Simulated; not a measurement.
Crystal: CaSb2.

```xyz
6
Lattice="4.6967 0.0000 0.0000 0.0000 4.2708 0.0000 -2.0293 0.0000 8.7693" Properties=species:S:1:pos:R:3 pbc="T T T"
Sb    3.6847    3.2031    3.3589
Sb   -1.0172    1.0677    5.4104
Sb   -1.0523    3.2031    8.5985
Sb    3.7197    1.0677    0.1708
Ca    1.3291    3.2031    6.2457
Ca    1.3383    1.0677    2.5237
```

The cell is a database's computed one.

* Program: an electronic-structure code
* Task: relaxation of cell and atoms
* Functional: PBE
* Dispersion: D3(BJ)
* Potentials or basis: built-in PAW
* Cutoff: 420 eV (not typed: the program's choice for these potentials)
* k mesh: 6 × 6 × 3
* Occupations: fermi-dirac, width 0.05 eV
* Spin: no spin polarisation

At the start: volume 29.32 Å³/atom.

Where does the relaxation end?

It ends after 7 steps and the volume is 26.98 Å³/atom (-8.0 %); space group Cmcm (No. 63, to 0.05 Å).

The path:
```
step  energy change (eV)  largest force (eV/Å)  volume (Å³)
   1              0.0000                0.3399       175.90
   2             -0.1268                0.2226       162.07
   3             -0.1614                0.1101       162.76
   4             -0.1744                0.0813       161.96
   5             -0.1773                0.0303       161.89
   6             -0.1776                0.0090       161.89
   7             -0.1754                0.0090       161.89
```

Final structure:
```
CELL_PARAMETERS angstrom
4.53717 0.00000 -0.08238
0.00000 4.28009 0.00000
-2.11417 0.00000 8.37465
ATOMIC_POSITIONS crystal
Sb 0.93599 0.75000 0.37559
Sb 0.06401 0.25000 0.62441
Sb 0.24325 0.75000 0.98732
Sb 0.75675 0.25000 0.01268
Ca 0.60248 0.75000 0.70348
Ca 0.39752 0.25000 0.29652
```

Caveat: the plane-wave basis is chosen anew once the cell has moved, so the energies of steps on either side of that aren't comparable; pairwise dispersion overbinds metals, which lowers pressure and volume.

Cost: the PBE+D3(BJ) cell relaxation behind this (6 atoms in its input) needed 1.8 min (wall time) on 2 threads of Arm Neoverse V1, with a peak memory of 0.59 GiB. Command: `dft run input.yaml --threads 2 --pin off --max-ram 5632MiB --backend cpu --events-out ev --progress --plain --runs-dir out`. The host was shared, and the program was a development build.
